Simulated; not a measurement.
# BeSO₄: ab initio molecular dynamics

Theory: DFT PBEsol, scalar-relativistic, plane waves, PAW. Cutoff 420 eV, shifted (0.5, 0.5, 0.5 steps) 2×2×2 k-points, Fermi–Dirac smearing of 0.02 eV. The mesh is coarse. No spin polarisation.

18 atoms, starting at 1.00 times the perfect crystal's volume (space group I-4, the cell as given, not relaxed at this level); Nosé–Hoover thermostat at 200 K, fixed cell; 77 steps of 1.5 fs. The run is short and not equilibrated.

First frame:

```xyz
18
Lattice="-4.4900 0.0000 0.0000 0.0000 0.0000 -6.9000 2.2450 -6.7350 3.4500" Properties=species:S:1:pos:R:3 pbc="T T T"
Be   -2.2450    0.0000   -1.7250
Be    0.0000   -2.2450   -5.1750
Be   -2.2450   -4.4900   -1.7250
S    -2.2450   -2.2450   -3.4500
S     0.0000   -4.4900    0.0000
S     0.0000    0.0000    0.0000
O    -2.8197   -1.1943   -2.5530
O    -0.5747   -3.4393    0.8970
O     1.6703   -5.6843   -2.5530
O    -1.1943   -6.1603    2.5530
O    -1.1943   -1.6703   -4.3470
O     1.0507   -3.9153   -0.8970
O     0.5747   -5.5407    0.8970
O    -3.9153   -1.0507   -6.0030
O    -1.6703   -3.2957   -2.5530
O    -1.0507   -0.5747   -0.8970
O    -3.2957   -2.8197   -4.3470
O    -1.0507   -5.0647   -0.8970
```

```yaml
Mean_temperature_over_the_second_half: 233 K
Mean_pressure_over_the_second_half_kinetic_part_included: 2.4 GPa
Mean_potential_energy_above_the_perfect_crystal_as_given_at_volume_ratio_1;_besides_heat_the_difference_comes_from_the_crystal's_own_forces_of_up_to_2.02_eV/Å_and_pressure_of_1.3_GPa;_its_own_run_had_another_smearing_without_effect_beside_its_gap: -12 meV/atom
Drift_of_the_conserved_energy_over_the_run: -0.18 meV/atom
Mean-square_drift_of_Be_from_first_to_last_step_mean_shift_of_all_atoms_removed: 0.01 Å²
Mean-square_drift_of_O_from_first_to_last_step_mean_shift_of_all_atoms_removed: 0.04 Å²
Mean-square_drift_of_S_from_first_to_last_step_mean_shift_of_all_atoms_removed: 0.01 Å²
```

Pair distribution functions g(r), second half of the run, up to half the cell's height:

| r (Å) | Be-O | O-S |
| --- | --- | --- |
| 1.35 | 0.0 | 0.0 |
| 1.45 | 0.0 | 20.7 |
| 1.55 | 9.3 | 4.9 |
| 1.65 | 11.9 | 0.0 |
| 1.75 | 0.2 | 0.0 |
| 1.85 | 0.0 | 0.0 |
| 1.95 | 0.0 | 0.0 |
| 2.05 | 0.0 | 0.0 |

Along the run (potential energy from its first value; pressure with the kinetic part):

```tsv
t (fs)	T (K)	ΔE_pot (meV/atom)	P (GPa)
0.0	200	0.0	1.6
4.5	267	-8.4	3.6
9.0	278	-9.7	7.0
13.5	267	-8.4	8.5
18.0	346	-18.3	5.5
22.5	388	-23.8	-0.3
27.0	280	-11.0	-5.3
31.5	174	1.8	-7.3
36.0	174	1.3	-6.0
40.5	184	-0.2	-2.5
45.0	156	3.1	1.1
49.5	197	-2.1	2.1
54.0	326	-18.4	0.2
58.5	359	-23.1	-2.3
63.0	284	-14.5	-2.7
67.5	262	-12.5	-0.2
72.0	258	-12.8	4.4
76.5	153	-0.4	8.8
81.0	121	3.4	9.6
85.5	266	-15.1	5.9
90.0	280	-17.5	1.5
94.5	225	-11.2	-0.8
99.0	283	-19.1	-0.6
103.5	304	-22.7	1.5
108.0	184	-8.6	3.3
112.5	123	-1.4	2.3
```

Cost: 1 run of about 4.9 core-minutes (earlier runs that led there not counted), on Arm Neoverse V2 (shared hosts).